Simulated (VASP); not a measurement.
The system is AlAs.

```
As Al
1.0
     0.00000    2.83040    2.83040
     2.83040    0.00000    2.83040
     2.83040    2.83040    0.00000
As Al
1 1
Direct
  0.75000 0.75000 0.75000
  0.00000 0.00000 0.00000
```

Program: VASP 6.6.1. Alike in all runs: level LDA; potentials or basis VASP PAW LDA potentials, release 64 (As, Al); no spin polarisation; cell as given; k mesh 8 × 8 × 8; cutoff (eV) 520; smearing gaussian 0.02 eV. Hardware: 1 thread of Intel(R) Xeon(R) 6975P-C (Granite Rapids), with other jobs on the host.

**Question.** Order these runs on this cell by their wall time, lowest first.
A. task optical spectrum
B. task Born charges and dielectric tensor
C. task electron localisation function

**Answer.** C (4.8 s), A (16 s), B (100 s).

Caveats: spectra need much finer meshes, so this one isn't converged (some runs); independent-particle spectra lack excitons (some runs).
